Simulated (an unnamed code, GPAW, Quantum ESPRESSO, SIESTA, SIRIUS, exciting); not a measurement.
**NbRu: programs and potentials compared**

```xyz
2
Lattice="3.1840 0.0000 0.0000 0.0000 3.1840 0.0000 0.0000 0.0000 3.1840" Properties=species:S:1:pos:R:3 pbc="T T T"
Ru    1.5920    1.5920    1.5920
Nb    0.0000    0.0000    0.0000
```

Alike in all runs: task equation of state; functional PBEsol; k mesh 8 × 8 × 8; occupations fermi-dirac, width 0.05 eV; no spin polarisation; no spin-orbit coupling.

```tsv
program and potentials	plane-wave cutoff (eV)	notes	equilibrium volume (Å³/atom)	bulk modulus (GPa)
exciting, all-electron LAPW+lo, shipped species files, valence relativity iora*	-	-	15.50	252.5
unnamed code, all-electron LAPW, scalar-relativistic	-	-	15.48	251.9
SIRIUS, PseudoDojo 0.4.1 PBEsol standard (scalar relativistic)	1152	-	15.50	251.8
GPAW, PAW data sets generated for this functional	600	-	15.44	250.5
Quantum ESPRESSO, GBRV 1.5 PBEsol	612	-	15.46	251.6
SIESTA, files PseudoDojo sr-pbesol-0.4.1-standard, DZP (energy shift 0.003 Ry; two zetas on semicore shells)	-	atomic basis	15.65	252.8
```

The equilibrium volume spans 15.44 (GPAW, PAW data sets generated for this functional) to 15.65 Å³/atom (SIESTA, files PseudoDojo sr-pbesol-0.4.1-standard, DZP (energy shift 0.003 Ry; two zetas on semicore shells)), with all-electron results at 15.48 to 15.50. The bulk modulus spans 250.5 (GPAW, PAW data sets generated for this functional) to 252.8 GPa (SIESTA, files PseudoDojo sr-pbesol-0.4.1-standard, DZP (energy shift 0.003 Ry; two zetas on semicore shells)), with all-electron results at 251.9 to 252.5. Rows in atomic bases carry the error of their basis and grid, which can be large. For a metal such a mesh isn't converged, which the comparison doesn't need.

Differences between rows come from potentials, basis sets and numerical settings, since the functional is the same but for its coding. Runs on potential files found faulty are left out.

Wall times with 2 atoms in the input: PBEsol equation of state in the unnamed code, 1.7 min on one thread. The times give a sense of scale. The hosts were shared, and the unnamed code was a development build. Quantum ESPRESSO was version 7.5.
